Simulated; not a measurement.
Relaxed structure of CF4 on the (111) surface of Si, its top face bare, its bottom face closed with Cl, one molecule per 50.9 Å² (the molecule's atoms stand last):

```yaml
crystal:
  lattice:
    - [7.66719, 0.00000, 0.00000]
    - [-3.83359, 6.63998, 0.00000]
    - [0.00000, 0.00000, 26.17905]
  atoms:
    - { symbol: Si, position: [0.66667, 0.33333, 0.38483] }
    - { symbol: Si, position: [0.66667, 0.83333, 0.38483] }
    - { symbol: Si, position: [0.16667, 0.33333, 0.38483] }
    - { symbol: Si, position: [0.16667, 0.83333, 0.38483] }
    - { symbol: Si, position: [0.50000, 0.50000, 0.41472] }
    - { symbol: Si, position: [0.50000, 0.00000, 0.41472] }
    - { symbol: Si, position: [0.00000, 0.50000, 0.41472] }
    - { symbol: Si, position: [0.00000, 0.00000, 0.41472] }
    - { symbol: Si, position: [0.07206, 0.47738, 0.50601] }
    - { symbol: Si, position: [0.07119, 0.97684, 0.50638] }
    - { symbol: Si, position: [0.51895, 0.46478, 0.50294] }
    - { symbol: Si, position: [0.51906, 0.96450, 0.50292] }
    - { symbol: Si, position: [0.87198, 0.62332, 0.50683] }
    - { symbol: Si, position: [0.87210, 0.12387, 0.50671] }
    - { symbol: Si, position: [0.38972, 0.65029, 0.54547] }
    - { symbol: Si, position: [0.38964, 0.15012, 0.54520] }
    - { symbol: Cl, position: [0.68012, 0.32269, 0.30566] }
    - { symbol: Cl, position: [0.67973, 0.82252, 0.30565] }
    - { symbol: Cl, position: [0.17377, 0.33355, 0.30575] }
    - { symbol: Cl, position: [0.17346, 0.83415, 0.30576] }
    - { symbol: F, position: [0.82699, 0.53573, 0.63517] }
    - { symbol: C, position: [0.85859, 0.40543, 0.66212] }
    - { symbol: F, position: [0.83491, 0.25499, 0.63149] }
    - { symbol: F, position: [0.04545, 0.49989, 0.68078] }
    - { symbol: F, position: [0.72608, 0.33062, 0.70033] }
```

Computed with an electronic-structure code, DFT PBE+D3(BJ), scalar-relativistic, plane waves, PAW. Cutoff 420 eV; k points 3×3×1 on the computed 25-atom cell (Γ-centred); Gaussian smearing, width 0.05 eV; no spin polarisation. The cell repeats along c with a dipole correction in the vacuum.

The slab and the molecular layer are also computed alone at these places.

Question: How does the adsorption energy per molecule split into interaction and deformation?

Answer: E_ads = -0.883 eV: interaction of the rigid parts -0.158 eV, deformation of the slab -0.723 eV, deformation of the molecule with its lateral interactions -0.002 eV.

Question: How much charge moves across the plane at z = 15.41 Å, midway between slab and molecule?

Answer: No net charge (under 0.01 e); half the integral of |Δρ| is 0.04 e.

Question: How does the density difference (whole less rigid parts, positive where electrons gather), summed over the plane, run along c?

Answer: (z (Å), Δρ (e/Å)): (6.11, 0.000), (6.25, 0.000), (6.54, 0.000), (6.69, 0.000), (6.98, 0.000), (7.13, 0.000), (7.42, 0.000), (7.56, 0.000), (7.85, 0.000), (8.00, 0.000), (8.29, 0.000), (8.44, 0.000), (8.73, 0.000), (8.87, 0.000), (9.02, 0.000), (9.31, 0.000), (9.45, 0.000), (9.74, 0.000), (9.89, 0.000), (10.18, 0.000), (10.33, 0.000), (10.62, 0.000), (10.76, 0.000), (11.05, 0.000), (11.20, 0.001), (11.49, 0.002), (11.64, 0.002), (11.93, 0.001), (12.07, 0.000), (12.22, -0.002), (12.51, -0.004), (12.65, -0.004), (12.94, -0.001), (13.09, 0.002), (13.38, 0.006), (13.53, 0.006), (13.82, 0.002), (13.96, -0.002), (14.25, -0.007), (14.40, -0.007), (14.69, -0.004), (14.83, 0.000), (14.98, 0.004), (15.27, 0.010), (15.42, 0.013), (15.71, 0.018), (15.85, 0.018), (16.14, 0.011), (16.29, 0.004), (16.58, 0.003), (16.73, 0.000), (17.02, -0.014), (17.16, -0.015), (17.45, -0.009), (17.60, -0.006), (17.89, -0.005), (18.03, -0.006), (18.18, -0.005), (18.47, -0.004), (18.62, -0.004), (18.91, -0.003), (19.05, -0.003), (19.34, -0.001), (19.49, -0.001), (19.78, 0.000), (19.93, 0.000), (20.22, 0.000), (20.36, 0.000), (20.65, 0.000), (20.80, 0.000)

Spin polarisation was left out, and a magnetic state may lie lower. An atom lies near a switch of its D3 coefficient C6 between reference coordination numbers, so the dispersion energy changes steeply there and can make or shift the minimum.

Wall times, where recorded: PBE+D3(BJ) cell relaxation (2 atoms), 4.2 s on 2 threads; PBE+D3(BJ) single point (3 runs, 5 to 25 atoms), 1.9 to 7.7 s each on 4 threads; PBE+D3(BJ) relaxation (4 runs, 5 to 25 atoms), 12 s to 4.8 min each on 4 threads. They ran on various AMD EPYC, Arm Neoverse and Intel Xeon processors. Launch command of the longest: `dft run input.yaml --threads 4 --pin off --max-ram 10240MiB --backend cpu --events-out ev --progress --plain --runs-dir out`. The times give a sense of scale, and aren't a controlled comparison. The hosts were shared with other jobs. The program was a development build.
